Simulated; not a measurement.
# TiRu (Pm-3m): settings compared

Aim: see how the results for TiRu move with the level of theory and the settings. Levels: PBEsol0, PBE0. Tasks: single point, relaxation of cell and atoms.

All numbers are computed with an electronic-structure code; they aren't measurements. Logs are shortened: lines on timing, memory, paths and dates and some standing lists are left out, and cuts for length are marked.

## Step 1: The crystal as given

The structure is cubic, space group Pm-3m (No. 221). The conventional cell has a = 3.067 Å, b = 3.067 Å, c = 3.067 Å, α = 90.00°, β = 90.00°, γ = 90.00°. Around Ru (site symmetry m-3m) lie 8 Ti at 2.66 Å. Ti (site symmetry m-3m) is surrounded by 8 Ru at 2.66 Å.

## Step 2: Single point, PBEsol0

The input, input.yaml:

```yaml
crystal:
  lattice:
    - [3.067, 0.0, 0.0]
    - [0.0, 3.067, 0.0]
    - [0.0, 0.0, 3.067]
  atoms:
    - { symbol: Ru, position: [0.0, 0.0, 0.0] }
    - { symbol: Ti, position: [0.5, 0.5, 0.5] }
hamiltonian:
  xc: { exchange: pbesol, correlation: pbesol, exx: { coeff: 0.25 } }
  pseudopotentials: { kind: paw }
kpoints:
  mp_grid: { grid: [5, 5, 5] }
scf:
  occupations: { method: fermi_dirac, width: 0.05 }
output:
  forces: true
  stress: true
  eigenvalues: true
```

Potentials or basis: built-in PAW.

Launch:

```sh
$ dft run input.yaml --threads 2 --pin off --max-ram 5632MiB --backend cpu --events-out ev --progress --plain --runs-dir out
```

Standard output:

```text
Warning: output.stress: scf.convergence.dr2_threshold = 1e-7 eV (the SCF's general default) is looser than the 2e-10 eV advised for a printed stress (1e-10 eV for each atom of the cell: 2). What an SCF threshold leaves in a stress goes as its square root, and in the free energy as the threshold itself, and one threshold admits the most on a small cell: of the crystals measured, under no hybrid functional and no lock of the moments, on runs that ended without the residual-converged pass, on stresses that held no estimate of that error, the worst erred by over 100 MPa in a component at 1e-7 eV an atom and by under 5 at 1e-10. Set scf.convergence.dr2_threshold to 2e-10 eV or tighter. The threshold is an SCF's pass mark: one that does not reach it within its budget of iterations ends unconverged, or closes short of it on a stop that the run arms, and scf.convergence.dr2_threshold's page says what that costs each kind of run
Warning: output.stress: scf.exx.energy_threshold = 1e-6 eV is looser than the 2e-8 eV advised for a stress under a hybrid functional (1e-8 eV for each atom of the cell: 2). Every SCF of the exchange loop can meet its threshold on dr2 while the loop round them stops early: no threshold on dr2 bounds what that leaves in the stress. Set scf.exx.energy_threshold to 2e-8 eV or tighter. The threshold is the loop's pass mark: a loop that does not reach it within its budget of cycles ends unconverged, and scf.exx.energy_threshold's page has the law
Warning: RAYON_NUM_THREADS=2 ignored (pool sized by the plan → 2); use --threads N
Engine: dft, x86_64-unknown-linux-gnu
Pseudopotentials: kind: paw
Pseudopotential: Ru, paw, valence charge 16, recommended cutoff 420 eV (normal), Ru.paw
Pseudopotential: Ti, paw, valence charge 12, recommended cutoff 420 eV (normal), Ti.paw
Functional definition: unnamed
  parameter a_1 = 0.25
  exchange = (1 - a_1)*pbe_x(mu = 0.12345679012345678) + a_1*exact_x
  correlation = pbe_c(beta = 0.046)
Crystal: 2 atoms, lattice volume = 28.850 Å³
Basis set: ecut = 420 eV, 587 PW (Γ), exchange–correlation on 48×48×48 points (8 copies of the dense FFT grid, shifted against one another)
Bands: 18, of which v1, the nominal top of the filled ones, is band 14 counted from 1 (13 counted from 0)
Symmetry: 48 space group operations
Space group: Pm-3m (ITA 221), of the structure as read, at distance tolerance 3.1e-5 Å
k-points: 10 of 125
Non-local potential: Ru, projectors of the file, l = 0: 3, l = 1: 2, l = 2: 2, l = 3: 1
Non-local potential: Ti, projectors of the file, l = 0: 3, l = 1: 2, l = 2: 3, l = 3: 1
PAW form: soft (Blöchl's): semilocal exchange-correlation on the pseudo side does not see the compensation charge
PAW frozen core: Ru, regenerated for the run's functional, and the local potential with it (the file was generated under x = pbe(κ = 0.804, μ = 0.2195149727645171), c = pbe(β = 0.06672455060314922))
PAW frozen core: Ti, regenerated for the run's functional, and the local potential with it (the file was generated under x = pbe(κ = 0.804, μ = 0.2195149727645171), c = pbe(β = 0.06672455060314922))
PAW one-centre angular grid: Ru, 590 points (default); XC on 64 Gauss nodes
PAW one-centre angular grid: Ti, 590 points (default); XC on 64 Gauss nodes
Initial density: superposition of atomic densities (neutral atoms: chi_scale 0, normalization atom), corrected by the library's trained network
Initial wavefunctions: pseudopotential atomic-orbital guess
Functional: x = pbesol(κ = 0.804, μ = 0.12345679012345678), c = pbesol(β = 0.046), warm-up for x = 0.75 pbesol(κ = 0.804, μ = 0.12345679012345678) + 0.25 exact, c = pbesol(β = 0.046)
SCF iter   1: F=—  HF=-8291.939049 eV  |F-HF|=—  |Δ(HF+E_count)|=         —  Δρ=8.97e-3  dr2=2.09e-2  ethr=1.77e-3  ⟨swp⟩=4.3  Hψ=657  notcnv=0
preconditioner: auto → none  [insulator: Δε(μ)=0.590 eV  Ē_g=4.460 eV  σ=0.050 eV  W_gap=0.50  n_scr=6 (ndim 8)  ℏωp=23.9 eV  f_vac=0.000  D(μ)=0.96/eV (n_scr^D=6)]
iter 2 solved again at ethr=1.45e-6 eV; its pass at ethr=7.47e-5 eV (dr2=4.07e-4 eV) is discarded
SCF iter   2: F=—  HF=-8291.933601 eV  |F-HF|=—  |Δ(HF+E_count)|=   5.45e-3  Δρ=2.12e-3  dr2=4.25e-4  ethr=1.45e-6  ⟨swp⟩=3.2  Hψ=866  notcnv=0
SCF iter   3: F=—  HF=-8291.933535 eV  |F-HF|=—  |Δ(HF+E_count)|=   6.65e-5  Δρ=9.82e-4  dr2=5.00e-5  ethr=1.45e-6  ⟨swp⟩=3.0  Hψ=374  notcnv=0
SCF iter   4: F=—  HF=-8291.933554 eV  |F-HF|=—  |Δ(HF+E_count)|=   1.89e-5  Δρ=9.57e-5  dr2=1.60e-6  ethr=1.79e-7  ⟨swp⟩=3.2  Hψ=341  notcnv=0
SCF iter   5: F=—  HF=-8291.933554 eV  |F-HF|=—  |Δ(HF+E_count)|=   4.00e-9  Δρ=2.09e-5  dr2=1.04e-7  ethr=5.70e-9  ⟨swp⟩=4.5  Hψ=424  notcnv=0
SCF iter   6: F=—  HF=-8291.933554 eV  |F-HF|=—  |Δ(HF+E_count)|=   1.78e-8  Δρ=1.04e-5  dr2=2.27e-8  ethr=3.71e-10  ⟨swp⟩=2.9  Hψ=341  notcnv=0
SCF iter   7: F=—  HF=-8291.933554 eV  |F-HF|=—  |Δ(HF+E_count)|=   1.48e-9  Δρ=3.84e-6  dr2=5.08e-9  ethr=8.10e-11  ⟨swp⟩=4.6  Hψ=427  notcnv=0
SCF iter   8: F=—  HF=-8291.933554 eV  |F-HF|=—  |Δ(HF+E_count)|=  8.35e-10  Δρ=1.76e-6  dr2=1.10e-9  ethr=1.82e-11  ⟨swp⟩=2.4  Hψ=326  notcnv=0
SCF iter   9: F=-8291.933554 eV  HF=-8291.933554 eV  |F-HF|=1.46e-11  |Δ(HF+E_count)|=  1.04e-10  Δρ=1.97e-7  dr2=1.76e-11  ethr=3.93e-12  ⟨swp⟩=4.4  Hψ=380  notcnv=0
SCF 1 converged in 9 iterations: F = -8291.933554 eV  dr2 = 1.76e-11
Initial density: handed on by an earlier stage of this run
Initial wavefunctions: those handed on with the density
Functional: x = 0.75 pbesol(κ = 0.804, μ = 0.12345679012345678) + 0.25 exact, c = pbesol(β = 0.046)
Frozen-core exchange: fock
iter 1 solved again at ethr=2.02e-3 eV; its pass at ethr=1.00e-1 eV (dr2=5.67e-1 eV) is discarded
SCF iter   1: F=—  HF=-8318.143079 eV  |F-HF|=—  |Δ(HF+E_count)|=         —  Δρ=4.12e-2  dr2=9.15e-1  ethr=2.02e-3  ⟨swp⟩=4.2  Hψ=814  notcnv=0
[... 55 lines left out ...]
preconditioner: auto → none  [insulator: Δε(μ)=0.723 eV  Ē_g=6.356 eV  σ=0.050 eV  W_gap=1.00  n_scr=6 (ndim 8)  ℏωp=23.9 eV  f_vac=0.000  D(μ)=0.00/eV (n_scr^D=0)]
SCF iter   2: F=—  HF=-8318.069758 eV  |F-HF|=—  |Δ(HF+E_count)|=   4.41e-6  Δρ=1.36e-4  dr2=1.01e-5  ethr=1.38e-7  ⟨swp⟩=2.6  Hψ=329  notcnv=0
SCF iter   3: F=—  HF=-8318.069757 eV  |F-HF|=—  |Δ(HF+E_count)|=   1.46e-6  Δρ=1.31e-5  dr2=1.26e-6  ethr=2.91e-8  ⟨swp⟩=3.5  Hψ=349  notcnv=0
SCF iter   4: F=—  HF=-8318.069764 eV  |F-HF|=—  |Δ(HF+E_count)|=   7.63e-6  Δρ=7.84e-5  dr2=2.89e-6  ethr=2.02e-10  ⟨swp⟩=5.5  Hψ=618  notcnv=0
SCF iter   5: F=—  HF=-8318.069764 eV  |F-HF|=—  |Δ(HF+E_count)|=   4.03e-7  Δρ=3.30e-6  dr2=1.30e-7  ethr=2.02e-10  ⟨swp⟩=4.8  Hψ=482  notcnv=0
SCF iter   6: F=—  HF=-8318.069765 eV  |F-HF|=—  |Δ(HF+E_count)|=   9.62e-7  Δρ=2.39e-5  dr2=2.62e-7  ethr=7.05e-12  ⟨swp⟩=5.7  Hψ=617  notcnv=0
SCF iter   7: F=—  HF=-8318.069765 eV  |F-HF|=—  |Δ(HF+E_count)|=   3.60e-8  Δρ=1.05e-6  dr2=1.58e-8  ethr=7.05e-12  ⟨swp⟩=5.1  Hψ=528  notcnv=0
Mixer restart at iter 7: flushing history
SCF iter   8: F=—  HF=-8318.069765 eV  |F-HF|=—  |Δ(HF+E_count)|=   1.39e-7  Δρ=7.16e-6  dr2=2.19e-8  ethr=1.46e-12  ⟨swp⟩=5.6  Hψ=563  notcnv=0
SCF iter   9: F=—  HF=-8318.069765 eV  |F-HF|=—  |Δ(HF+E_count)|=   3.85e-8  Δρ=1.68e-5  dr2=1.42e-7  ethr=1.46e-12  ⟨swp⟩=5.3  Hψ=637  notcnv=0  recentre
SCF iter  10: F=-8318.069765 eV  HF=-8318.069765 eV  |F-HF|=1.66e-9  |Δ(HF+E_count)|=   1.59e-8  Δρ=3.36e-6  dr2=2.47e-9  ethr=1.46e-12  ⟨swp⟩=5.4  Hψ=588  notcnv=0
SCF 7 converged in 10 iterations: F = -8318.069765 eV  dr2 = 2.47e-9
  Residual-converged pass: ⟨swp⟩=2.0  Hψ=236  notcnv=0  max |occ|·‖R‖ = 2.0e-6 eV (tolerance 2.3e-6 eV)  dr2=2.47e-9  dr2_onsite=3.21e-10  max |Δocc| = 2.8e-15
hybrid outer 6: dexx = +1.274e-5 eV, tail = 2.58e-4 eV, Δε = 6.79e-3 eV (about 3.94e-4 eV left of the loop's levels)
Frozen-core exchange: fock
SCF iter   1: F=—  HF=-8318.069765 eV  |F-HF|=—  |Δ(HF+E_count)|=         —  Δρ=4.90e-6  dr2=7.09e-9  ethr=4.08e-10  ⟨swp⟩=5.2  Hψ=436  notcnv=0
preconditioner: auto → none  [insulator: Δε(μ)=0.728 eV  Ē_g=6.358 eV  σ=0.050 eV  W_gap=1.00  n_scr=6 (ndim 8)  ℏωp=23.9 eV  f_vac=0.000  D(μ)=0.00/eV (n_scr^D=0)]
SCF iter   2: F=—  HF=-8318.069765 eV  |F-HF|=—  |Δ(HF+E_count)|=   3.56e-9  Δρ=7.12e-6  dr2=2.52e-8  ethr=2.50e-11  ⟨swp⟩=4.1  Hψ=427  notcnv=0
SCF iter   3: F=-8318.069765 eV  HF=-8318.069765 eV  |F-HF|=1.60e-10  |Δ(HF+E_count)|=   2.86e-9  Δρ=1.53e-6  dr2=2.42e-10  ethr=2.50e-11  ⟨swp⟩=3.8  Hψ=381  notcnv=0  defer=1
SCF 8 converged in 3 iterations: F = -8318.069765 eV  dr2 = 2.42e-10
  Residual-converged pass: ⟨swp⟩=2.3  Hψ=321  notcnv=0  max |occ|·‖R‖ = 2.2e-6 eV (tolerance 2.3e-6 eV)  dr2=2.32e-10  dr2_onsite=6.19e-11  max |Δocc| = 2.2e-15
hybrid outer 7: dexx = +2.536e-9 eV, tail = 1.12e-9 eV, Δε = 3.93e-5 eV (about 2.05e-5 eV left of the loop's levels), ΔF = 4.84e-29 eV/Å (tail 2.52e-29)
hybrid SCF converged: 7 outer / 45 inner (+9 warm-up), last move |dexx| = 2.54e-9 eV, tail = 1.12e-9 eV
Stability not checked: this state was not tested for a lower state beside it, because the functional holds exact exchange (a hybrid, or Hartree-Fock), whose exchange loop this test does not read (fock_operator; see scf.lower_state_search)
Free energy (F): -8318.069765 eV
Frozen-core exchange: fock
Harris-Foulkes:  -8318.069765 eV  (|F-HF|=1.60e-10)
Internal energy: -8318.069688 eV  (E = F + TS)
E sigma→0 (E₀):  -8318.069726 eV
Entropy (-TS):   -0.000077 eV (-0.039 meV/atom)
Fermi energy:    18.853895 eV
--- Per-component energies (eV) ---
  E_band       = -291.347868
  E_kinetic    = 787.483202
  E_local      = -2061.559447  (includes V_loc(G=0)·N_el)
  E_nonlocal   = 347.279139
  E_hartree    = 729.726686
  E_xc         = -223.096792
  E_vxc        = -280.232365  (∫ρ·V_xc dr)
  E_exx        = -105.939727  (= α·E_x^exact, valence–valence)
  E_paw        = -4404.463627  (= ΣΔE_a)
  E_vpaw       = -331.892092  (= ΣTr[D̂ρ^β])
  E_aug_tail   = -0.000067  (compensation charges beyond the density's cutoff)
  E_ewald      = -3387.138424
  E_core_change = -0.360629  (= ΣΔE_core)
  E_smearing   = -0.000077  (= −TS)
  E_closure    = -0.000000  (closes the sum)
  Σ components = -8318.069765   (vs F -8318.069765, Δ=1.82e-12)
--- Forces (eV/Å), atoms counted from 1 ---
  atom   1  Ru    -0.00000000     0.00000000     0.00000000
  atom   2  Ti     0.00000000     0.00000000    -0.00000000
  max |Σ_I F_I| component: 3.26e-29 eV/Å
--- Stress (GPa, compression-positive) ---
       -6.989350       0.000000       0.000000
        0.000000      -6.989350       0.000000
        0.000000       0.000000      -6.989350
  P = ⅓ Tr σ = -6.9894 GPa (-69.894 kbar)
--- Band table (eV; the first three rows and the last of 10) ---
  k-point 0: bands = ["-58.3241", "-43.4831", "-26.8667", "-26.8667", "-26.8667", "-18.0067", "-18.0067", "-18.0067", "10.2471", "13.0332", "13.0332", "16.6444", "16.6444", "16.6444", "21.8242", "21.8242", "23.3096", "23.3096"]
  k-point 1: bands = ["-58.3191", "-43.4771", "-26.9254", "-26.8581", "-26.8581", "-18.1030", "-18.0105", "-18.0105", "11.1434", "13.5103", "13.6596", "16.5259", "16.5259", "16.9634", "20.9539", "22.0136", "22.0136", "22.0672"]
  k-point 2: bands = ["-58.3110", "-43.4675", "-27.0201", "-26.8442", "-26.8442", "-18.2570", "-18.0163", "-18.0163", "13.0989", "14.6652", "14.7343", "16.3827", "16.3827", "17.6239", "19.2007", "20.5548", "20.5548", "21.9115"]
  k-point 9: bands = ["-58.2868", "-43.4233", "-27.0060", "-27.0009", "-27.0009", "-18.2079", "-18.2079", "-18.1960", "14.0404", "14.4229", "14.4229", "16.5493", "16.6136", "16.6136", "20.8842", "20.8842", "22.9639", "22.9639"]
```

Run time: 48 s. Hardware: 2 threads of AMD EPYC (Zen 3), shared host; peak memory 0.85 GiB.

Results:

| Item | Value |
| --- | --- |
| Free energy | -8318.0698 eV |
| Pressure | -7.0 GPa |
| Band gap on the k mesh | 0.73 eV, indirect (least direct gap 1.58 eV) |

Levels at points of the mesh, in eV from the valence-band top:
```csv
k point,band 10,band 11,band 12,band 13,band 14,band 15,band 16,band 17,band 18
"(0.00, 0.00, 0.00)",-5.44,-5.44,-1.83,-1.83,-1.83,3.35,3.35,4.84,4.84
```

Caveat: odd divisions of the mesh miss points on the zone boundary, where band edges often lie, so the gap on the mesh can be too wide; the PAW data sets come from PBE, with cores solved anew for the run's functional, which leaves a small shift of forces and pressure; the thresholds are loose for stress. A k mesh can miss the band edges.

[end of part 1 of 2]
